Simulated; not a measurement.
The cell is COD entry 1522709, as deposited and not checked against the literature; nothing was relaxed.

A run of the program printed the following.

```
Zr: projections on atomic orbitals take those of the free atom 1s2 2s2 2p6 3s2 3p6 3d10 4s2 4p6 4d2 5s2, of charge +0.00 (hamiltonian.pseudopotentials.projection_atoms)
Ga: projections on atomic orbitals take those of the free atom 1s2 2s2 2p6 3s2 3p6 3d10 4s2 4p1, of charge +0.00 (hamiltonian.pseudopotentials.projection_atoms)
LAPW: plane waves up to 7.919 Å⁻¹, error target 1.0e-3 eV per atom; small_component_spin mean_spin; Ga in spheres of 1.381 Å, 21 of its electrons in bands, Dirac shells []; Zr in spheres of 1.381 Å, 28 of its electrons in bands, Dirac shells []
Engine: dft
Pseudopotentials: kind: all_electron
Pseudopotential: Zr, LAPW, valence charge 28, Koelling and Harmon's equation, gaussian nucleus
Pseudopotential: Ga, LAPW, valence charge 21, Koelling and Harmon's equation, gaussian nucleus
Functional definition: PBE
  parameter kappa = 0.804
  parameter beta = 0.06672455060314922
  exchange = pbe_x(kappa = kappa, mu = beta*pi^2/3)
  correlation = pbe_c(beta = beta)
Crystal: 6 atoms, lattice volume = 106.164 Å³
Basis set: ecut = 238.93244893047392 eV, 891 PW (Γ), FFT grids on a1+a2, a2, a3, exchange–correlation at level 2
Bands: 84, of which v1, the nominal top of the filled ones, is band 70 counted from 1 (69 counted from 0)
Symmetry: 8 space group operations
Space group: Cmmm (ITA 65), of the structure as read, at distance tolerance 4.7e-5 Å
k-points: 125 of 648
Non-local potential: Zr, projectors of the file, none
Non-local potential: Ga, projectors of the file, none
Initial density: superposition of atomic densities (chi_scale 0.1, normalization cell, long waves kept (reshape's long-wave potential 0.06 eV rms))
Initial wavefunctions: plane waves of lowest kinetic energy (no species holds an atomic orbital)
Functional: x = pbe(κ = 0.804, μ = 0.2195149727645171), c = pbe(β = 0.06672455060314922)
iter 1 solved again at ethr=6.08e-4 eV; its pass at ethr=1.00e-1 eV (dr2=8.51e-1 eV) is discarded
SCF iter   1: F=—  HF=-407457.672399 eV  |F-HF|=—  |Δ(HF+E_count)|=         —  Δρ=2.02e-2  dr2=8.52e-1  ethr=6.08e-4  ⟨swp⟩=2.1  Hψ=65405  notcnv=0
preconditioner: auto → Kerker (q_TF=auto, 2.857 Å⁻¹)  [metal: Δε(μ)=0.014 eV  Ē_g=16.938 eV  σ=0.030 eV  W_gap=0.11  n_scr=38 (ndim 8)  ℏωp=30.6 eV  f_vac=0.000  D(μ)=2.19/eV (n_scr^D=12)]
SCF iter   2: F=—  HF=-407457.201549 eV  |F-HF|=—  |Δ(HF+E_count)|=   4.71e-1  Δρ=1.30e-2  dr2=3.39e-1  ethr=6.08e-4  ⟨swp⟩=2.0  Hψ=32375  notcnv=0
SCF iter   3: F=—  HF=-407457.086897 eV  |F-HF|=—  |Δ(HF+E_count)|=   1.15e-1  Δρ=9.73e-3  dr2=2.24e-1  ethr=2.42e-4  ⟨swp⟩=2.0  Hψ=32054  notcnv=0
SCF iter   4: F=—  HF=-407457.027248 eV  |F-HF|=—  |Δ(HF+E_count)|=   5.96e-2  Δρ=4.57e-3  dr2=5.08e-2  ethr=1.60e-4  ⟨swp⟩=2.0  Hψ=31587  notcnv=0
iter 5 solved again at ethr=3.48e-6 eV; its pass at ethr=3.63e-5 eV (dr2=4.87e-3 eV) is discarded
SCF iter   5: F=—  HF=-407457.017424 eV  |F-HF|=—  |Δ(HF+E_count)|=         —  Δρ=1.25e-3  dr2=4.87e-3  ethr=3.48e-6  ⟨swp⟩=2.0  Hψ=53607  notcnv=0
the basis was enlarged: its passes take 355.8 KiB over the memory plan, 2 of 2 planned eigensolver slots
SCF iter   6: F=—  HF=-407457.015291 eV  |F-HF|=—  |Δ(HF+E_count)|=   2.13e-3  Δρ=7.04e-4  dr2=7.33e-4  ethr=3.48e-6  ⟨swp⟩=2.0  Hψ=30658  notcnv=0
SCF iter   7: F=—  HF=-407457.015388 eV  |F-HF|=—  |Δ(HF+E_count)|=   9.66e-5  Δρ=2.39e-4  dr2=6.67e-5  ethr=5.23e-7  ⟨swp⟩=2.2  Hψ=30682  notcnv=0
SCF iter   8: F=—  HF=-407457.015449 eV  |F-HF|=—  |Δ(HF+E_count)|=   6.08e-5  Δρ=1.09e-4  dr2=2.96e-5  ethr=4.77e-8  ⟨swp⟩=3.0  Hψ=30889  notcnv=0
SCF iter   9: F=—  HF=-407457.015402 eV  |F-HF|=—  |Δ(HF+E_count)|=   4.66e-5  Δρ=4.72e-5  dr2=4.73e-6  ethr=2.11e-8  ⟨swp⟩=2.6  Hψ=30755  notcnv=0
SCF iter  10: F=—  HF=-407457.015400 eV  |F-HF|=—  |Δ(HF+E_count)|=   1.66e-6  Δρ=1.59e-5  dr2=4.04e-7  ethr=3.38e-9  ⟨swp⟩=2.0  Hψ=30657  notcnv=0
SCF iter  11: F=—  HF=-407457.015400 eV  |F-HF|=—  |Δ(HF+E_count)|=   7.18e-8  Δρ=7.64e-6  dr2=6.42e-8  ethr=2.89e-10  ⟨swp⟩=2.0  Hψ=30654  notcnv=0
SCF iter  12: F=—  HF=-407457.015400 eV  |F-HF|=—  |Δ(HF+E_count)|=   5.84e-8  Δρ=4.46e-6  dr2=4.52e-8  ethr=4.58e-11  ⟨swp⟩=2.0  Hψ=30654  notcnv=0
SCF iter  13: F=-407457.015400 eV  HF=-407457.015400 eV  |F-HF|=6.98e-10  |Δ(HF+E_count)|=   6.47e-8  Δρ=1.19e-6  dr2=2.27e-9  ethr=3.23e-11  ⟨swp⟩=2.0  Hψ=30654  notcnv=0
SCF 1 converged in 13 iterations: F = -407457.015400 eV  dr2 = 2.27e-9
NSCF: frozen V_eff on 65 k-points
SCF converged after 13 iterations
Free energy (F): -407457.015400 eV
Harris-Foulkes:  -407457.015400 eV  (|F-HF|=6.98e-10)
Internal energy: -407457.010403 eV  (E = F + TS)
E sigma→0 (E₀):  -407457.012902 eV
Entropy (-TS):   -0.004997 eV (-0.833 meV/atom)
Fermi energy:    15.529432 eV
--- Per-component energies (eV) ---
  E_band       = -9524.595128
  E_kinetic    = 418065.367471
  E_xc         = -14465.360637
  E_electrostatic = -811057.017238  (all electrons and nuclei)
  E_smearing   = -0.004997  (= −TS)
  E_closure    = 0.000000  (closes the sum)
  E_atoms      = -407427.401317  (free atoms, spherical and without spin; not in F)
  Σ components = -407457.015400   (vs F -407457.015400, Δ=0.00e0)
  Basis errors (estimates in eV, not in F): energy 2.5e-4 per atom: plane waves 2.1e-4 (1.1e-4 summed), levels above the bands 1.3e-99, relativity 2.0e-8, radial functions 3.8e-5, core shells 9.8e-7; eigenvalues (radial functions only) 1.2e-6; not estimated: angular momenta, meshes, grids; target (lapw.basis_error) 1.0e-3; muffin-tin radii Ga 1.381 Å, Zr 1.381 Å
--- Forces (eV/Å), atoms counted from 1 ---
  atom   1  Zr    -0.00000000    -0.18572954     0.00000000
  atom   2  Zr     0.00000000     0.18572954     0.00000000
  atom   3  Ga    -0.00000000    -0.00000000     0.00000000
  atom   4  Ga     0.00000000     0.12885095     0.00000000
  atom   5  Ga    -0.00000000    -0.12885095     0.00000000
  atom   6  Ga     0.00000000    -0.00000000     0.00000000
  max |Σ_I F_I| component: 4.34e-19 eV/Å
--- Stress (GPa, compression-positive) ---
        2.276297      -0.000000       0.000000
       -0.000000       2.047543      -0.000000
        0.000000      -0.000000       2.004630
  P = ⅓ Tr σ = 2.1095 GPa (21.095 kbar)
--- Band table (eV; the first three rows and the last of 125) ---
  k-point 0: bands = ["-296.0657", "-296.0657", "-296.0592", "-296.0592", "-296.0524", "-296.0524", "-153.2202", "-153.2202", "-153.2171", "-153.2171", "-153.2148", "-153.2148", "-153.2106", "-153.2106", "-153.2004", "-153.2004", "-128.0529", "-128.0133", "-127.9093", "-127.9090", "-78.8251", "-78.7782", "-78.7690", "-78.7529", "-78.7293", "-78.7208", "-78.6663", "-78.6637", "-78.6415", "-78.6387", "-78.6072", "-78.6067", "-33.1943", "-33.1561", "-11.4277", "-11.3210", "-11.2850", "-11.2690", "-11.1633", "-11.1168", "0.6192", "0.6792", "0.6959", "0.7608", "0.7645", "0.8614", "0.8632", "0.8781", "0.9006", "0.9302", "0.9398", "0.9513", "0.9543", "1.0237", "1.0239", "1.0549", "1.0686", "1.0862", "1.0878", "1.1127", "5.1341", "8.7029", "9.0950", "12.4423", "13.5065", "13.7712", "13.9796", "14.8426", "14.9862", "15.0636", "16.7657", "16.7850", "17.0513", "17.2556", "17.3869", "17.4823", "19.0862", "19.5086", "19.7561", "20.2362", "22.0760", "22.2342", "22.2452", "22.7941"]
  k-point 1: bands = ["-296.0657", "-296.0657", "-296.0592", "-296.0592", "-296.0524", "-296.0524", "-153.2202", "-153.2202", "-153.2171", "-153.2171", "-153.2148", "-153.2148", "-153.2106", "-153.2106", "-153.2004", "-153.2004", "-128.0529", "-128.0133", "-127.9093", "-127.9090", "-78.8251", "-78.7782", "-78.7690", "-78.7529", "-78.7293", "-78.7208", "-78.6663", "-78.6637", "-78.6415", "-78.6387", "-78.6072", "-78.6067", "-33.1940", "-33.1558", "-11.4262", "-11.3311", "-11.2847", "-11.2764", "-11.1630", "-11.1165", "0.6347", "0.6900", "0.6991", "0.7655", "0.7697", "0.8648", "0.8670", "0.8759", "0.9003", "0.9333", "0.9402", "0.9417", "0.9587", "1.0215", "1.0268", "1.0586", "1.0636", "1.0669", "1.0806", "1.1153", "5.2906", "8.7178", "9.2481", "11.5883", "13.7560", "13.7759", "14.0687", "14.6454", "14.8570", "15.4355", "16.2511", "16.6278", "16.8796", "16.9004", "17.8567", "18.2419", "18.5917", "19.5886", "20.2194", "20.8532", "21.4671", "21.9178", "22.6618", "22.8843"]
  k-point 2: bands = ["-296.0657", "-296.0657", "-296.0592", "-296.0592", "-296.0524", "-296.0524", "-153.2202", "-153.2202", "-153.2171", "-153.2171", "-153.2148", "-153.2148", "-153.2106", "-153.2106", "-153.2004", "-153.2004", "-128.0529", "-128.0133", "-127.9093", "-127.9090", "-78.8250", "-78.7782", "-78.7690", "-78.7530", "-78.7293", "-78.7208", "-78.6663", "-78.6637", "-78.6415", "-78.6387", "-78.6072", "-78.6067", "-33.1932", "-33.1551", "-11.4224", "-11.3552", "-11.2943", "-11.2840", "-11.1624", "-11.1158", "0.6796", "0.7073", "0.7198", "0.7730", "0.7934", "0.8676", "0.8691", "0.8702", "0.9054", "0.9189", "0.9345", "0.9476", "0.9653", "1.0065", "1.0134", "1.0344", "1.0580", "1.0637", "1.0732", "1.1167", "5.7467", "8.7422", "9.6869", "10.2556", "13.4519", "13.5948", "14.3098", "14.3715", "14.8170", "16.0254", "16.1210", "16.1823", "16.3449", "16.9839", "17.8579", "18.7526", "19.2778", "19.6565", "20.0823", "20.6263", "21.0056", "22.8036", "22.9920", "23.0734"]
  k-point 124: bands = ["-296.0657", "-296.0657", "-296.0592", "-296.0592", "-296.0524", "-296.0524", "-153.2202", "-153.2202", "-153.2171", "-153.2171", "-153.2148", "-153.2148", "-153.2106", "-153.2106", "-153.2004", "-153.2004", "-128.0529", "-128.0133", "-127.9093", "-127.9090", "-78.8250", "-78.7781", "-78.7690", "-78.7530", "-78.7293", "-78.7209", "-78.6663", "-78.6637", "-78.6415", "-78.6387", "-78.6072", "-78.6067", "-33.1894", "-33.1569", "-11.3791", "-11.3611", "-11.3296", "-11.2851", "-11.1736", "-11.1592", "0.7706", "0.7797", "0.8076", "0.8191", "0.8305", "0.8455", "0.8564", "0.8612", "0.8624", "0.8676", "0.8797", "0.9146", "0.9613", "0.9639", "0.9643", "1.0388", "1.0446", "1.0669", "1.0897", "1.1546", "7.4865", "7.8969", "8.3467", "10.9825", "12.8938", "13.1847", "13.4198", "14.0179", "14.5234", "15.6550", "16.6268", "17.3004", "17.4974", "17.6245", "18.3057", "18.6456", "18.8967", "19.3842", "19.5314", "19.8670", "19.9901", "21.8928", "22.1555", "22.7304"]
--- Löwdin populations: 6 sites ---
  site symbol       q [e]
     0     Zr     39.5688
     1     Zr     39.5688
     2     Ga     31.1242
     3     Ga     31.2629
     4     Ga     31.2629
     5     Ga     31.1302
  spilling = 0.000402 (of n_electrons = 204.000000)
```

The cell and starting positions:

```
CELL_PARAMETERS angstrom
1.99700 -6.44700 0.00000
1.99700 6.44700 0.00000
0.00000 0.00000 4.12300
ATOMIC_POSITIONS crystal
Zr 0.64900 0.35100 0.00000
Zr 0.35100 0.64900 0.00000
Ga 0.00000 0.00000 0.00000
Ga 0.82400 0.17600 0.50000
Ga 0.17600 0.82400 0.50000
Ga 0.50000 0.50000 0.50000
```

Parts of the input that the log doesn't repeat:

```yaml
  band_path:
    path:
      - [0.0, 0.0, 0.0]
      - [-0.5, 0.5, 0.0]
      - [-0.2739872686, 0.7260127314, 0.0]
      - [0.2739872686, 0.2739872686, 0.0]
      - [0.0, 0.0, 0.0]
      - [0.0, 0.0, 0.5]
      - [0.2739872686, 0.2739872686, 0.5]
      - [-0.2739872686, 0.7260127314, 0.5]
      - [-0.5, 0.5, 0.5]
    npoints: 8
output:
  forces: true
  stress: true
  eigenvalues: true
  fatbands: true
  populations: true
  dos: { projected: true, de: 0.2, e_range: [-14, 8] }
```

(1) Write the input that produced this log.

Results:

(1) 
```yaml
crystal:
  lattice:
    - [1.997, -6.447, 0.0]
    - [1.997, 6.447, 0.0]
    - [0.0, 0.0, 4.123]
  atoms:
    - { symbol: Zr, position: [0.649, 0.351, 0.0] }
    - { symbol: Zr, position: [0.351, 0.649, 0.0] }
    - { symbol: Ga, position: [0.0, 0.0, 0.0] }
    - { symbol: Ga, position: [0.824, 0.176, 0.5] }
    - { symbol: Ga, position: [0.176, 0.824, 0.5] }
    - { symbol: Ga, position: [0.5, 0.5, 0.5] }
kpoints:
  mp_grid: { grid: [9, 9, 8] }
  band_path:
    path:
      - [0.0, 0.0, 0.0]
      - [-0.5, 0.5, 0.0]
      - [-0.2739872686, 0.7260127314, 0.0]
      - [0.2739872686, 0.2739872686, 0.0]
      - [0.0, 0.0, 0.0]
      - [0.0, 0.0, 0.5]
      - [0.2739872686, 0.2739872686, 0.5]
      - [-0.2739872686, 0.7260127314, 0.5]
      - [-0.5, 0.5, 0.5]
    npoints: 8
scf:
  occupations: { method: fermi_dirac, width: 0.03 }
hamiltonian:
  xc: pbe
  pseudopotentials: { kind: all_electron, lapw: { basis_error: 0.001 } }
output:
  forces: true
  stress: true
  eigenvalues: true
  fatbands: true
  populations: true
  dos: { projected: true, de: 0.2, e_range: [-14, 8] }
```
This is the input that was run; digits and keys that the log doesn't show could differ in an equivalent one.

Cost: the run behind this (6 atoms in its input) took 7.1 min of wall time on 2 threads (processor not recorded). The program was a development build.
